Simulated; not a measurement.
# How the vibrations of HfB change with volume

Method: DFT PBE, scalar-relativistic, plane waves, PAW. Cutoff 420 eV, 16×16×16 k-points (Γ-centred), Fermi-Dirac smearing of 0.15 eV. No spin polarisation. Phonons by linear response, acoustic sum rule imposed.

Relaxed structure:
```yaml
crystal:
  lattice:
    - [0.00000, 2.41809, 2.41809]
    - [2.41809, 0.00000, 2.41809]
    - [2.41809, 2.41809, 0.00000]
  atoms:
    - { symbol: Hf, position: [0.50000, 0.50000, 0.50000] }
    - { symbol: B, position: [0.00000, 0.00000, 0.00000] }
```

In a metal, frequencies depend on the k mesh and the smearing, soft modes most. Spin–orbit coupling is left out, which can shift energies with elements as heavy as these.

Cells at 0.98 and 1.02 times the equilibrium volume were relaxed in shape and atoms as far as symmetry leaves them free; γ = −d ln ν / d ln V, modes matched by rank.

Q: Give the optical frequencies at Γ (cm⁻¹) at the three volumes and the mode Grüneisen parameters.

A:
```csv
0.98 V,V,1.02 V,γ,degeneracy
468,453,439,1.57,3
```

Q: What pressures hold the two strained cells, and what bulk modulus follows?

A: 3.54 GPa at 0.98 V and -3.21 GPa at 1.02 V, so B = −dP/d ln V ≈ 169 GPa.

Wall times, where recorded: PBE single point (2 runs, 2 atoms), 4.3 to 6.4 s each; PBE cell relaxation (2 atoms), 19 s; PBE phonon run (3 runs), 51 to 56 s each. They ran on one thread of Arm Neoverse V1. This isn't a like-for-like benchmark. The hosts were shared, so the times are rough. The program was a development build.
